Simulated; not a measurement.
Set up this calculation, as the native input.

```yaml
Task: phonons
Functional: r2SCAN
Potentials_or_basis: built-in PAW
Cutoff: "500 eV (not typed: the program's choice for these potentials)"
k_mesh: 6 × 6 × 6
Occupations: fermi-dirac, width 0.05 eV
Spin: collinear spin, ferromagnetic start
Starting_moments: "[0.0, 1.0, 0.0, 0.0] μB"
Method: fd
```

Crystal: LaNiC2.

```
CELL_PARAMETERS angstrom
3.99680 0.00000 0.00000
0.00000 2.26940 3.05973
0.00000 -2.26940 3.05973
ATOMIC_POSITIONS crystal
La 0.00000 0.00054 0.00054
Ni 0.50000 0.61158 0.61158
C 0.50000 0.15180 0.45108
C 0.50000 0.45108 0.15180
```

The cell is a database's computed one.

These files were run (other wordings do the same):

input.yaml

```yaml
crystal:
  lattice:
    - [3.99680262, 0.0, 0.0]
    - [0.0, 2.26940313, 3.0597332]
    - [0.0, -2.26940313, 3.0597332]
  atoms:
    - { symbol: La, position: [0.0, 0.00053969, 0.00053969] }
    - { symbol: Ni, position: [0.5, 0.61157844, 0.61157844], spin: 1.0 }
    - { symbol: C, position: [0.5, 0.15180245, 0.45107842] }
    - { symbol: C, position: [0.5, 0.45107842, 0.15180245] }
hamiltonian:
  xc: r2scan
  pseudopotentials: { kind: paw }
magnetization:
  spin_polarized: true
kpoints:
  mp_grid: { grid: [6, 6, 6] }
scf:
  occupations: { method: fermi_dirac, width: 0.05 }
phonons:
  method: fd
  amplitude: 0.01
  supercell: [1, 1, 1]
```

Potentials or basis: built-in PAW.

Launch:

```bash
$ dft run input.yaml --threads 2 --pin off --max-ram 5120MiB --backend cpu --events-out ev --progress --plain --runs-dir out
```

It gave:

```json
{"Largest force": "0.106 eV/Å", "Band gap on the k mesh": "none (metal or under the smearing width)", "Net moment": "0.00 μB per cell", "Absolute moment": "0.00 μB per cell", "Highest phonon frequency at Γ": "1364 cm⁻¹"}
```

Caveat: the magnetic or orbital state may not be the lowest; the PAW data sets come from PBE, with cores solved anew for the run's functional, which leaves a small shift of forces and pressure.

Run time: 3.8 min on 2 threads of Arm Neoverse V2, with other jobs on the host, peak memory 0.92 GiB.
